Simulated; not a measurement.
PtSe2 (Sudovikovite):

```
CELL_PARAMETERS angstrom
3.72400 0.00000 0.00000
-1.86200 3.22508 0.00000
0.00000 0.00000 5.06200
ATOMIC_POSITIONS crystal
Pt 0.00000 0.00000 0.00000
Se 0.66667 0.33333 0.75000
Se 0.33333 0.66667 0.25000
```

| Quantity | Value |
| --- | --- |
| Program | unnamed code |
| Task | relaxation of cell and atoms |
| Functional | HSE06 |
| Potentials or basis | built-in PAW |
| Cutoff | 420 eV (not typed: the program's choice for these potentials) |
| k mesh | 6 × 6 × 4 |
| Occupations | fermi-dirac, width 0.05 eV |
| Spin | no spin polarisation |

At the start: volume 20.27 Å³/atom.

How do energy, volume and symmetry change on relaxing?

It ends after 18 steps and the volume is 26.25 Å³/atom (+29.5 %); space group P-3m1 (No. 164, to 0.05 Å).

The path:
```tsv
step	energy change (eV)	largest force (eV/Å)	volume (Å³)
1	0.0000	0.0953	60.80
2	-0.0254	0.0837	65.70
3	-0.0516	0.0028	66.48
4	-0.0685	0.0214	68.18
5	-0.0697	0.0185	69.41
6	-0.0698	0.0396	69.35
7	-0.0699	0.0031	69.36
8	-0.0786	0.0007	69.36
9	-0.0838	0.0070	70.83
10	-0.0889	0.0331	73.53
11	-0.0898	0.0248	75.70
12	-0.0898	0.0062	75.76
13	-0.0920	0.0072	75.76
14	-0.0922	0.0009	76.50
15	-0.0922	0.0109	78.10
16	-0.0921	0.0030	78.57
17	-0.0921	0.0003	78.75
18	-0.0927	0.0002	78.75
```

Final structure:
```
Pt Se
1.0
     3.69553    0.00000    0.00000
    -1.84776    3.20042    0.00000
     0.00000    0.00000    6.65862
Pt Se
1 2
Cartesian
  0.0000 0.0000 0.0000
  1.8478 1.0668 5.3576
  0.0000 2.1336 1.3010
```

Caveat: the volume moved by over 15 %; the plane-wave basis is chosen anew once the cell has moved, so the energies of steps on either side of that aren't comparable; this functional lacks dispersion, which binds the layers, so the pressure and a relaxed spacing across them are unreliable, and here the layers came unbound; the PAW data sets come from PBE, with cores solved anew for the run's functional, which leaves a small shift of forces and pressure.

The HSE06 cell relaxation behind this (3 atoms in its input) took 6.2 min (wall time) on one NVIDIA H100 GPU, with 2 threads of AMD EPYC 7R13 (Zen 3). The host was shared, so the time is rough. The program was a development build.
